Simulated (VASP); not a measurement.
Here is a VASP 6.6.1 calculation.

INCAR

```
ALGO = Fast
EDIFF = 1E-8
ENCUT = 520
GGA = PE
ISIF = 2
ISMEAR = -1
LASPH = T
LCHARG = F
LEFG = T
LREAL = F
LWAVE = F
NBANDS = 16
NELM = 80
PREC = Accurate
SIGMA = 0.03
```

Contents of KPOINTS:

```
k-points
0
Gamma
  10 10 10
```

The input POSCAR:

```
InTe
1.0
    0.0000000000      2.8656370005      2.8656370005
    2.8656370005      0.0000000000      2.8656370005
    2.8656370005      2.8656370005      0.0000000000
In Te
1 1
Direct
    0.0000000000      0.0000000000      0.0000000000
    0.5000000000      0.5000000000      0.5000000000
```

Potentials or basis: VASP PAW PBE potentials, release 64 (In_d, Te).

The run is started by

```bash
$ cat potpaw_PBE.64/In_d/POTCAR potpaw_PBE.64/Te/POTCAR > POTCAR
$ mpirun -np 1 vasp_std > vasp.out
```

**Question.** What does it give for the band gap on the k mesh?

**Answer.** None (metal or under the smearing width).

**Question.** Estimate the pressure.

**Answer.** 22.4 GPa.

Electric field gradients, principal values (V/Å²):
| atom | Vxx | Vyy | Vzz |
| --- | --- | --- | --- |
| 1 In | 0.001 | 0.001 | -0.003 |
| 2 Te | 0.000 | 0.000 | 0.000 |

Caveat: so large a pressure means that the cell lies far from this level's equilibrium, or that cutoff or potentials fall short. The run has no spin-orbit coupling, so splittings on Te are missing.

Run time: the VASP run behind this (2 atoms in its input) took 60 s (wall time) on one MPI rank of Intel Xeon Platinum 8488C (Sapphire Rapids). The host was shared with other jobs.
